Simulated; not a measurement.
# LiPb: frozen-core PAW against all-electron methods

```
CELL_PARAMETERS angstrom
2.44303 1.41048 2.02092
-2.44303 1.41048 2.02092
0.00000 -2.82097 2.02092
ATOMIC_POSITIONS crystal
Li 0.50000 0.50000 0.50000
Pb 0.00000 0.00000 0.00000
```

Atoms are numbered in the order listed.

The cell is COD entry 1523130, as deposited and not checked against the literature; nothing was relaxed. The listed cell was then made from it by scaling, straining or moving an atom.

Spin–orbit coupling is left out, though it moves levels of the heavy atoms by tenths of an eV or more.

Methods: DFT, PBE, PAW with the program's default frozen-core files, scalar-relativistic; DFT, PBE, all-electron PAW with datasets made for the crystal, scalar-relativistic; DFT, PBE, all-electron LAPW, scalar-relativistic.

For PAW: a Γ-centred 10×10×10 k mesh, Fermi–Dirac smearing of 0.03 eV, cutoff 420 eV, no spin polarisation. The crystal-made all-electron datasets (AE datasets) take a cutoff of 260 eV at this cell. LAPW targets a basis error of 1 meV/atom. The runs share mesh, smearing and spin set-up. Plane-wave (PAW) pressures include the program's estimate of the Pulay term.

Stress and pressure are positive in compression.

The change that made this cell: volume scaled by 0.9405.

Spin–orbit coupling is left out, which moves gradients at and beside heavy atoms by some per cent and at worst by a factor of two.

In a metal, gradients converge slowly with the k mesh: the values move by tens of per cent from one mesh to another, at times in sign, so only the comparison on one mesh counts.

```csv
quantity,PAW,AE datasets,LAPW
pressure (GPa),3.27,3.27,3.27
stress xx (GPa),3.39,3.39,3.39
stress zz (GPa),3.03,3.03,3.03
field gradient Vzz at Pb2 (10²¹ V/m²),3.24,3.23,–
```

PAW's pressure differs from the LAPW value by about 0.01 GPa or less.

Time and hardware: 3 timed runs behind this (inputs of 2 atoms) took 5.3 to 14 s of wall time each, on one thread (processor not recorded). Launch command: `dft run input.yaml --threads 1 --pin off --max-ram 2048MiB --backend cpu --events-out ev --progress --plain --runs-dir out`. The program was a development build.
